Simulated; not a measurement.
The system is SnS2 (Berndtite-2T).

```xyz
3
Lattice="3.6390 0.0000 0.0000 -1.8195 3.1515 0.0000 0.0000 0.0000 5.8680" Properties=species:S:1:pos:R:3 pbc="T T T"
Sn    0.0000    0.0000    0.0000
S     1.8195    1.0505    4.4010
S     0.0000    2.1010    1.4670
```

- Program: an electronic-structure code
- Task: relaxation of cell and atoms
- Functional: PBE
- Potentials or basis: built-in PAW
- Cutoff: 420 eV (not typed: the program's choice for these potentials)
- k mesh: 8 × 8 × 5
- Occupations: fermi-dirac, width 0.05 eV
- Spin: no spin polarisation

At the start: volume 22.43 Å³/atom.

How do energy, volume and symmetry change on relaxing?

It ends after 14 steps and the volume is 27.48 Å³/atom (+22.5 %); space group P-3m1 (No. 164, to 0.05 Å).

The path:
```csv
step,energy change (eV),largest force (eV/Å),volume (Å³)
1,0.0000,0.2483,67.30
2,-0.0435,0.1967,75.98
3,-0.0685,0.0485,74.71
4,-0.0742,0.0235,75.31
5,-0.0776,0.0211,77.01
6,-0.0785,0.0167,78.47
7,-0.0786,0.0016,78.96
8,-0.0786,0.0008,79.09
9,-0.0841,0.0029,79.09
10,-0.0848,0.0116,80.51
11,-0.0847,0.0355,82.27
12,-0.0849,0.0005,82.27
13,-0.0848,0.0001,82.45
14,-0.0857,0.0004,82.45
```

Final structure:
```cif
data_structure
_symmetry_space_group_name_H-M 'P 1'
_symmetry_Int_Tables_number 1
_cell_length_a 3.7028
_cell_length_b 3.7028
_cell_length_c 6.9436
_cell_angle_alpha 90.000
_cell_angle_beta 90.000
_cell_angle_gamma 120.000
_cell_volume 82.45
loop_
_atom_site_label
_atom_site_type_symbol
_atom_site_fract_x
_atom_site_fract_y
_atom_site_fract_z
_atom_site_occupancy
Sn1 Sn 0.00000 0.00000 0.00000 1
S1 S 0.66667 0.33333 0.78714 1
S2 S 0.33333 0.66667 0.21286 1
```

Caveat: the volume moved by over 15 %; the plane-wave basis is chosen anew once the cell has moved, so the energies of steps on either side of that aren't comparable; this functional lacks dispersion, which binds the layers, so the pressure and a relaxed spacing across them are unreliable, and here the layers came unbound; the volume moved by +23 % from the deposited cell, more than functionals usually miss.

Time and hardware: the PBE cell relaxation behind this (3 atoms in its input) took 47 s of wall time on 2 threads of Intel Xeon at 2.5 GHz (Skylake/Cascade Lake), with a peak memory of 0.41 GiB. Launch command: `dft run input.yaml --threads 2 --pin off --max-ram 5632MiB --backend cpu --events-out ev --progress --plain --runs-dir out`. The host was shared, and the program was a development build.
